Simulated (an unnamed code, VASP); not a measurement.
# SiNi: VASP beside the unnamed code, part 2 of 3

Wanted: the spread between two codes on one cell, functional and k mesh. The structure shown comes from an earlier run, which isn't shown and may have moved the atoms alone.

VASP 6.6.1 and the unnamed code.

So far: The structure; the unnamed code: elastic constants, PBEsol.

**3. VASP: elastic constants, PBEsol**

Level of this step: PBEsol, no spin polarisation; plane waves and PAW (Si, Ni) (VASP).

The same cell, functional, mesh and smearing now go to VASP, with its own data sets.

Lines of VASP's logs that name or quote its potential files are left out.

File INCAR:

```
SYSTEM = SiNi
PREC = Accurate
ENCUT = 600
EDIFF = 1E-08
NELM = 120
ISMEAR = 0
SIGMA = 0.05
LREAL = .FALSE.
ALGO = Normal
GGA = PS
NBANDS = 36
LASPH = .TRUE.
LORBIT = 11
LWAVE = .FALSE.
LCHARG = .FALSE.
ISIF = 3
IBRION = 6
NFREE = 2
POTIM = 0.015
NSW = 1
GGA_COMPAT = .FALSE.
KPAR = 2
KBLOWUP = .FALSE.
```

File POSCAR:

```
SiNi
1.0
    4.4674237060      0.0000000000      0.0000000000
    0.0000000000      4.4674237060      0.0000000000
    0.0000000000      0.0000000000      4.4674237060
Si Ni
4 4
Direct
    0.6535399673      0.1535399673      0.3464600327
    0.1535399673      0.3464600327      0.6535399673
    0.3464600327      0.6535399673      0.1535399673
    0.8464600327      0.8464600327      0.8464600327
    0.3511412332      0.8511412332      0.6488587668
    0.8511412332      0.6488587668      0.3511412332
    0.6488587668      0.3511412332      0.8511412332
    0.1488587668      0.1488587668      0.1488587668
```

File KPOINTS:

```
Automatic mesh
0
Gamma
6 6 6
0 0 0
```

The projector-augmented-wave data sets are Si and Ni (PBE family, release 64).

On the command line:

```sh
$ mpirun -np 2 vasp_std
```

Log:

```text
[banner, memory and clock lines left out]
running    2 mpi-ranks, on    1 nodes
 distrk:  each k-point on    1 cores,    2 groups
 distr:  one band on    1 cores,    1 groups

 POSCAR found type information on POSCAR SiNi
 POSCAR found :  2 types and       8 ions
|                                                                             |
|               ----> ADVICE to this user running VASP <----                  |
|                                                                             |
|     You enforced a specific xc type in the INCAR file but a different       |
|     [... a line on the potential file left out ...]
|     I HOPE YOU KNOW WHAT YOU ARE DOING!                                     |
|                                                                             |

 LDA part: xc-table for (Slater+PW92), standard interpolation
 POSCAR, INCAR and KPOINTS ok, starting setup
 FFT: planning ... GRIDC
 FFT: planning ... GRID_SOFT
 FFT: planning ... GRID
 WAVECAR not read
 WARNING: random wavefunctions but no delay for mixing, default for NELMDL
 entering main loop
       N       E                     dE             d eps       ncg     rms          rms(c)
DAV:   1     0.392658012236E+03    0.39266E+03   -0.26804E+04  1728   0.208E+03
DAV:   2    -0.231887196470E+02   -0.41585E+03   -0.40287E+03  1728   0.411E+02
DAV:   3    -0.567509738992E+02   -0.33562E+02   -0.32392E+02  1880   0.138E+02
DAV:   4    -0.581205296579E+02   -0.13696E+01   -0.13546E+01  2184   0.249E+01
DAV:   5    -0.581631907110E+02   -0.42661E-01   -0.42627E-01  2148   0.427E+00    0.285E+01
DAV:   6    -0.640941861845E+02   -0.59310E+01   -0.13801E+02  2048   0.162E+02    0.321E+01
DAV:   7    -0.514372369126E+02    0.12657E+02   -0.43672E+01  2020   0.107E+02    0.636E+00
DAV:   8    -0.517083883977E+02   -0.27115E+00   -0.57568E+00  2552   0.156E+01    0.381E+00
DAV:   9    -0.515782612215E+02    0.13013E+00   -0.47703E-01  2100   0.964E+00    0.732E-01
DAV:  10    -0.515770458917E+02    0.12153E-02   -0.25929E-02  1936   0.123E+00    0.339E-01
DAV:  11    -0.515761600730E+02    0.88582E-03   -0.29610E-03  2964   0.643E-01    0.985E-02
DAV:  12    -0.515760991008E+02    0.60972E-04   -0.37274E-04  2184   0.165E-01    0.544E-02
DAV:  13    -0.515760674467E+02    0.31654E-04   -0.12356E-04  2636   0.145E-01    0.226E-02
DAV:  14    -0.515760672377E+02    0.20903E-06   -0.22421E-05  2468   0.478E-02    0.118E-02
DAV:  15    -0.515760667046E+02    0.53308E-06   -0.15019E-06  2388   0.784E-03    0.271E-03
DAV:  16    -0.515760668151E+02   -0.11053E-06   -0.31320E-07  2416   0.372E-03    0.160E-03
DAV:  17    -0.515760668763E+02   -0.61133E-07   -0.18969E-08  1300   0.138E-03    0.292E-04
DAV:  18    -0.515760668703E+02    0.60281E-08   -0.22188E-09   996   0.568E-04
   1 F= -.51576067E+02 E0= -.51574528E+02  d E =-.307714E-02
[... from here on, the cycles between the ionic steps are left out ...]
   2 F= -.51561578E+02 E0= -.51560182E+02  d E =-.279222E-02
  11 F= -.51571215E+02 E0= -.51569679E+02  d E =-.307177E-02
  12 F= -.51571215E+02 E0= -.51569679E+02  d E =-.307175E-02
  13 F= -.51571215E+02 E0= -.51569679E+02  d E =-.307177E-02
  14 F= -.51575013E+02 E0= -.51573471E+02  d E =-.308371E-02
  15 F= -.51575047E+02 E0= -.51573509E+02  d E =-.307523E-02
  16 F= -.51575244E+02 E0= -.51573697E+02  d E =-.309409E-02
 Finite differences progress:
  Degree of freedom:   8/  8
  Displacement:        1/  2
  Total:              15/ 16
 bond charge predicted
       N       E                     dE             d eps       ncg     rms          rms(c)
DAV:   1    -0.515751464163E+02    0.97491E-04   -0.24018E+00  8076   0.764E+00    0.245E-01
DAV:   2    -0.515761224074E+02   -0.97599E-03   -0.19622E-02 11960   0.179E+00    0.263E-01
DAV:   3    -0.515757515549E+02    0.37085E-03   -0.51453E-03  9568   0.177E+00    0.183E-01
DAV:   4    -0.515754512186E+02    0.30034E-03   -0.19313E-03 11956   0.930E-01    0.108E-01
DAV:   5    -0.515752624129E+02    0.18881E-03   -0.53782E-04 11904   0.403E-01    0.373E-02
DAV:   6    -0.515752643344E+02   -0.19215E-05   -0.16519E-04 12248   0.271E-01    0.382E-02
DAV:   7    -0.515752528891E+02    0.11445E-04   -0.64798E-05 11528   0.203E-01    0.105E-02
DAV:   8    -0.515752520049E+02    0.88419E-06   -0.86665E-06 12236   0.425E-02    0.482E-03
DAV:   9    -0.515752519480E+02    0.56872E-07   -0.12389E-06 10424   0.161E-02    0.181E-03
DAV:  10    -0.515752519575E+02   -0.94969E-08   -0.38140E-07  9872   0.140E-02    0.152E-03
DAV:  11    -0.515752519483E+02    0.91877E-08   -0.10045E-07  8484   0.722E-03    0.476E-04
DAV:  12    -0.515752519485E+02   -0.20827E-09   -0.13412E-08  4376   0.221E-03
  17 F= -.51575252E+02 E0= -.51573721E+02  d E =-.306213E-02
 Finite differences progress:
  Degree of freedom:   8/  8
  Displacement:        2/  2
  Total:              16/ 16
```

OUTCAR, selected parts (step 3):

```text
ion  position               nearest neighbor table
   1  0.654  0.154  0.346-   5 2.34   6 2.38   7 2.38   8 2.38   7 2.42   6 2.42   8 2.42   2 2.76
                             4 2.76   3 2.76   3 2.76   2 2.76   4 2.76
   2  0.154  0.346  0.654-   6 2.34   5 2.38   7 2.38   8 2.38   5 2.42   8 2.42   7 2.42   1 2.76
                             3 2.76   3 2.76   4 2.76   1 2.76   4 2.76
   3  0.346  0.654  0.154-   7 2.34   6 2.38   5 2.38   8 2.38   6 2.42   5 2.42   8 2.42   1 2.76
                             2 2.76   2 2.76   1 2.76   4 2.76   4 2.76
   4  0.846  0.846  0.846-   8 2.34   6 2.38   7 2.38   5 2.38   7 2.42   6 2.42   5 2.42   2 2.76
                             3 2.76   1 2.76   1 2.76   2 2.76   3 2.76
   5  0.351  0.851  0.649-   1 2.34   2 2.38   3 2.38   4 2.38   3 2.42   2 2.42   4 2.42   8 2.75
                             8 2.75   6 2.75   7 2.75   7 2.75   6 2.75
   6  0.851  0.649  0.351-   2 2.34   1 2.38   3 2.38   4 2.38   1 2.42   4 2.42   3 2.42   8 2.75
                             5 2.75   7 2.75   8 2.75   7 2.75   5 2.75
   7  0.649  0.351  0.851-   3 2.34   2 2.38   1 2.38   4 2.38   2 2.42   1 2.42   4 2.42   8 2.75
                             5 2.75   6 2.75   6 2.75   5 2.75   8 2.75
   8  0.149  0.149  0.149-   4 2.34   2 2.38   3 2.38   1 2.38   3 2.42   2 2.42   1 2.42   5 2.75
                             6 2.75   7 2.75   5 2.75   6 2.75   7 2.75

  LATTYP: Found a simple cubic cell.
 ALAT       =     4.4674237060

 Subroutine GETGRP returns: Found 12 space group operations
 (whereof  3 operations were pure point group operations)

The static configuration has the point symmetry C_3 .
 The point group associated with its full space group is T   .

 Found     24 irreducible k-points:

   k-points           NKPTS =     24   k-points in BZ     NKDIM =     24   number of bands    NBANDS=     36

   dimension x,y,z NGX =    36 NGY =   36 NGZ =   36
   dimension x,y,z NGXF=    72 NGYF=   72 NGZF=   72

   ENCUT  =  600.0 eV  44.10 Ry    6.64 a.u.   8.92  8.92  8.92*2*pi/ulx,y,z

   NELECT =      56.0000    total number of electrons

 k-points in reciprocal lattice and weights: Automatic mesh
   0.00000000  0.00000000  0.00000000       0.005
   0.16666667  0.00000000  0.00000000       0.028
   0.33333333  0.00000000  0.00000000       0.028
   0.50000000  0.00000000  0.00000000       0.014
   0.16666667  0.16666667  0.00000000       0.056
   0.33333333  0.16666667  0.00000000       0.056
   0.50000000  0.16666667  0.00000000       0.028
   0.16666667  0.33333333  0.00000000       0.056
   0.33333333  0.33333333  0.00000000       0.056
[...]
0.50000000  0.50000000  0.33333333       0.028
   0.50000000  0.50000000  0.50000000       0.005

 average (electrostatic) potential at core
       1 -78.0121       2 -78.0101       3 -78.0116       4 -78.0103       5 -79.9690
       6 -79.9700       7 -79.9701       8 -79.9696

 E-fermi :  12.2209

 k-point     1 :       0.0000    0.0000    0.0000
  band No.  band energies     occupation
    ...
     23       9.8809      2.00000
     24       9.8826      2.00000
     25      10.5423      2.00000
     26      10.5460      2.00000
     27      10.5545      2.00000
     28      13.2447      0.00000
     29      13.2576      0.00000
     30      13.2635      0.00000
     31      13.6070      0.00000
     32      13.6208      0.00000
    ...

 k-point     2 :       0.1667    0.0000    0.0000
  band No.  band energies     occupation
    ...
     23       9.8997      2.00000
     24       9.9936      2.00000
     25      10.3684      2.00000
     26      10.4744      2.00000
     27      11.0561      2.00000
     28      12.4902      0.00000
     29      12.6371      0.00000
     30      12.8485      0.00000
     31      13.1094      0.00000
     32      14.0598      0.00000
    ...

 k-point     3 :       0.3333    0.0000    0.0000
  band No.  band energies     occupation
    ...
     26      10.2914      2.00000
     27      11.5021      2.00000
     28      11.9828      2.00000
     29      12.1310      1.98893
     30      12.2224      0.96556
     31      13.5401      0.00000
     32      14.5695      0.00000
     33      14.9139      0.00000
     34      15.0268      0.00000
     35      15.5469      0.00000
    ...

   1 f  =   11.598174 THz    72.873478 2PiTHz  386.873448 cm-1    47.966173 meV
             X         Y         Z           dx          dy          dz
      2.919640  0.685928  1.547784    -0.101652   -0.310811    0.243047
      0.685928  1.547784  2.919640    -0.082377   -0.107963   -0.121274
      1.547784  2.919640  0.685928    -0.399239    0.461131    0.408739
      3.781496  3.781496  3.781496     0.215211    0.258283    0.044418
      1.568697  3.802409  2.898727     0.000324    0.052963   -0.172457
      3.802409  2.898727  1.568697     0.126929    0.061050   -0.032927
      2.898727  1.568697  3.802409     0.114297   -0.156907   -0.165852
      0.665015  0.665015  0.665015     0.012957   -0.164994   -0.026321

   2 f  =   11.598174 THz    72.873478 2PiTHz  386.873448 cm-1    47.966173 meV
             X         Y         Z           dx          dy          dz
      2.919640  0.685928  1.547784    -0.308173   -0.274268    0.112585
      0.685928  1.547784  2.919640     0.452837   -0.433727    0.398977
      1.547784  2.919640  0.685928     0.202169    0.016480   -0.171565
      3.781496  3.781496  3.781496    -0.057505    0.175939    0.114827
      1.568697  3.802409  2.898727     0.042714    0.178519   -0.018119
      3.802409  2.898727  1.568697    -0.142748    0.172162   -0.127804
      2.898727  1.568697  3.802409    -0.152741   -0.000262   -0.029448
      0.665015  0.665015  0.665015     0.052707    0.006095   -0.139133

   3 f  =   11.598174 THz    72.873478 2PiTHz  386.873448 cm-1    47.966173 meV
             X         Y         Z           dx          dy          dz
      2.919640  0.685928  1.547784     0.328650    0.203686   -0.376254
      0.685928  1.547784  2.919640    -0.038298   -0.116359    0.198555
      1.547784  2.919640  0.685928    -0.114237    0.020029   -0.129662
      3.781496  3.781496  3.781496     0.404589    0.340073    0.445147
      1.568697  3.802409  2.898727    -0.186711   -0.044850    0.081338
      3.802409  2.898727  1.568697    -0.014063   -0.057610   -0.138808
      2.898727  1.568697  3.802409    -0.017091   -0.109845    0.091169
      0.665015  0.665015  0.665015    -0.183684   -0.097085   -0.128976

   4 f  =    9.794562 THz    61.541049 2PiTHz  326.711424 cm-1    40.507036 meV
             X         Y         Z           dx          dy          dz
      2.919640  0.685928  1.547784     0.288186    0.288186   -0.288186
      0.685928  1.547784  2.919640     0.288186   -0.288186    0.288186
      1.547784  2.919640  0.685928    -0.288186    0.288186    0.288186
      3.781496  3.781496  3.781496    -0.288186   -0.288186   -0.288186
      1.568697  3.802409  2.898727    -0.016791   -0.016791    0.016791
      3.802409  2.898727  1.568697    -0.016791    0.016791   -0.016791
      2.898727  1.568697  3.802409     0.016791   -0.016791   -0.016791
      0.665015  0.665015  0.665015     0.016791    0.016791    0.016791

   5 f  =    9.644033 THz    60.595245 2PiTHz  321.690308 cm-1    39.884497 meV
             X         Y         Z           dx          dy          dz
      2.919640  0.685928  1.547784    -0.065851   -0.380727   -0.299858
      0.685928  1.547784  2.919640    -0.039821    0.367170    0.183709
      1.547784  2.919640  0.685928     0.005140    0.396241   -0.190061
      3.781496  3.781496  3.781496    -0.110812   -0.351657    0.293505
      1.568697  3.802409  2.898727     0.052666   -0.205496   -0.000359
      3.802409  2.898727  1.568697     0.020462    0.198014   -0.054483
      2.898727  1.568697  3.802409     0.044720    0.194760    0.058879
      0.665015  0.665015  0.665015     0.028408   -0.208750    0.004755

   6 f  =    9.644033 THz    60.595245 2PiTHz  321.690308 cm-1    39.884497 meV
             X         Y         Z           dx          dy          dz
      2.919640  0.685928  1.547784     0.431753   -0.243278    0.055685
      0.685928  1.547784  2.919640    -0.429826   -0.256915    0.046868
      1.547784  2.919640  0.685928     0.298875    0.214241   -0.149828
      3.781496  3.781496  3.781496    -0.296948    0.227877   -0.158645
      1.568697  3.802409  2.898727     0.188474    0.040093    0.090572
      3.802409  2.898727  1.568697    -0.189807    0.032736    0.091559
      2.898727  1.568697  3.802409     0.203346   -0.019999   -0.020308
      0.665015  0.665015  0.665015    -0.204680   -0.012641   -0.019321

   7 f  =    9.644033 THz    60.595245 2PiTHz  321.690308 cm-1    39.884497 meV
             X         Y         Z           dx          dy          dz
      2.919640  0.685928  1.547784     0.124105   -0.044852    0.336353
      0.685928  1.547784  2.919640    -0.140757    0.073007    0.412557
      1.547784  2.919640  0.685928    -0.341755   -0.056951   -0.384158
      3.781496  3.781496  3.781496     0.325102   -0.174810   -0.307954
      1.568697  3.802409  2.898727    -0.074530   -0.003842    0.188805
      3.802409  2.898727  1.568697     0.086055    0.059746    0.180276
      2.898727  1.568697  3.802409    -0.022389    0.074292   -0.199929
      0.665015  0.665015  0.665015     0.033913    0.010704   -0.208458

   8 f  =    8.505669 THz    53.442698 2PiTHz  283.718595 cm-1    35.176607 meV
             X         Y         Z           dx          dy          dz
      2.919640  0.685928  1.547784     0.280482   -0.359448   -0.078966
      0.685928  1.547784  2.919640     0.280482    0.359448    0.078966
      1.547784  2.919640  0.685928    -0.280482   -0.359448    0.078966
      3.781496  3.781496  3.781496    -0.280482    0.359448   -0.078966
      1.568697  3.802409  2.898727     0.132793   -0.135101   -0.002308
      3.802409  2.898727  1.568697     0.132793    0.135101    0.002308
      2.898727  1.568697  3.802409    -0.132793   -0.135101    0.002308
      0.665015  0.665015  0.665015    -0.132793    0.135101   -0.002308

   9 f  =    8.505669 THz    53.442698 2PiTHz  283.718595 cm-1    35.176607 meV
             X         Y         Z           dx          dy          dz
      2.919640  0.685928  1.547784    -0.253118   -0.116345   -0.369463
      0.685928  1.547784  2.919640    -0.253118    0.116345    0.369463
      1.547784  2.919640  0.685928     0.253118   -0.116345    0.369463
      3.781496  3.781496  3.781496     0.253118    0.116345   -0.369463
      1.568697  3.802409  2.898727    -0.079333   -0.075336   -0.154669
      3.802409  2.898727  1.568697    -0.079333    0.075336    0.154669
      2.898727  1.568697  3.802409     0.079333   -0.075336    0.154669
      0.665015  0.665015  0.665015     0.079333    0.075336   -0.154669

  10 f  =    8.389601 THz    52.713420 2PiTHz  279.846977 cm-1    34.696587 meV
             X         Y         Z           dx          dy          dz
      2.919640  0.685928  1.547784    -0.032555    0.210335    0.267502
      0.685928  1.547784  2.919640    -0.262372    0.101516    0.396247
      1.547784  2.919640  0.685928    -0.021055   -0.183990    0.257781
      3.781496  3.781496  3.781496    -0.273873   -0.075170    0.386527
      1.568697  3.802409  2.898727     0.190809   -0.055100   -0.184652
      3.802409  2.898727  1.568697     0.013193   -0.132124   -0.260861
      2.898727  1.568697  3.802409     0.184001    0.036876   -0.191533
      0.665015  0.665015  0.665015     0.020001    0.113900   -0.267741

  11 f  =    8.389601 THz    52.713420 2PiTHz  279.846977 cm-1    34.696587 meV
             X         Y         Z           dx          dy          dz
      2.919640  0.685928  1.547784     0.405821   -0.128753    0.258235
      0.685928  1.547784  2.919640     0.231837    0.106524   -0.020124
      1.547784  2.919640  0.685928     0.340168   -0.021644    0.313727
      3.781496  3.781496  3.781496     0.297490   -0.256921    0.035368
    [... 145 further lines ...]
      2.898727  1.568697  3.802409     0.054962   -0.051753   -0.404308
      0.665015  0.665015  0.665015     0.054605   -0.051709   -0.404269

 ELASTIC MODULI CONTR FROM IONIC RELAXATION (kBar)
 Direction    XX          YY          ZZ          XY          YZ          ZX
 --------------------------------------------------------------------------------
 XX        -608.9077    286.4530    286.4530      0.0000      0.0000     -0.0000
 YY         286.4530   -608.9077    286.4530     -0.0000     -0.0000      0.0000
 ZZ         286.4530    286.4530   -608.9077      0.0000     -0.0000     -0.0000
 XY           0.0000     -0.0000      0.0000   -146.8106      0.0000     -0.0000
 YZ           0.0000     -0.0000     -0.0000      0.0000   -146.8106      0.0000
 ZX           0.0000      0.0000     -0.0000     -0.0000      0.0000   -146.8106
 --------------------------------------------------------------------------------

 TOTAL ELASTIC MODULI (kBar)
 Direction    XX          YY          ZZ          XY          YZ          ZX
 --------------------------------------------------------------------------------
 XX        2134.6682   1942.9948   1942.9948      0.0000      0.0000     -0.0000
 YY        1942.9948   2134.6682   1942.9948     -0.0000     -0.0000      0.0000
 ZZ        1942.9948   1942.9948   2134.6682      0.0000     -0.0000     -0.0000
 XY           0.0000     -0.0000      0.0000    623.5009      0.0000     -0.0000
 YZ           0.0000     -0.0000     -0.0000      0.0000    623.5009      0.0000
 ZX           0.0000      0.0000     -0.0000     -0.0000      0.0000    623.5009
 --------------------------------------------------------------------------------

 total charge
# of ion       s       p       d       tot
------------------------------------------
    1        0.736   0.859   0.000   1.595
    2        0.736   0.859   0.000   1.595
    3        0.736   0.859   0.000   1.595
    4        0.736   0.859   0.000   1.595
    5        0.468   0.634   8.513   9.616
    6        0.468   0.634   8.513   9.616
    7        0.468   0.634   8.513   9.616
    8        0.468   0.634   8.513   9.616
--------------------------------------------------
tot          4.818   5.975  34.053  44.846

[... 1 further part left out ...]
```

CONTCAR:

```
SiNi
   1.00000000000000
     4.4674237059999999    0.0000000000000000    0.0000000000000000
     0.0000000000000000    4.4674237059999999    0.0000000000000000
     0.0000000000000000    0.0000000000000000    4.4674237059999999
  Si              Ni
     4     4
Direct
     0.6535399672999986    0.1535399672999986    0.3464600327000014
     0.1535399672999986    0.3464600327000014    0.6535399672999986
     0.3464600327000014    0.6535399672999986    0.1535399672999986
     0.8464600327000014    0.8464600327000014    0.8464600327000014
     0.3477835933191356    0.8511412332000033    0.6488587667999964
     0.8511412332000035    0.6488587667999965    0.3511412332000035
     0.6488587667999965    0.3511412332000035    0.8511412332000035
     0.1488587667999965    0.1488587667999965    0.1488587667999965
```

This run has no spin polarisation, so a moment on Ni, if there is one, isn't seen. The last energy, forces, stress and levels in OUTCAR belong to the last displaced cell, not to the cell of POSCAR. The PAW data sets were made with PBE, which is usual practice but a small mismatch for other functionals.

Levels, forces or a CONTCAR printed for this step are those of its last displaced cell, not of the structure at rest.

(Part 2 of 3 ends here.)

[Lines on the potential files, build, host, timing and source positions are cut from VASP's logs without a mark.]

[Logs are printed without paths, hosts, clocks, repeated set-up lines and the standing remarks that a program may print on its own settings, such as how far it seeks lower states.]

[Hosts, paths, dates, database ids (printed as entryN), source tags and the programs' standing remarks are cut or masked in the printed files.]

[VASP runs that did not converge can be left out without a line of their own.]
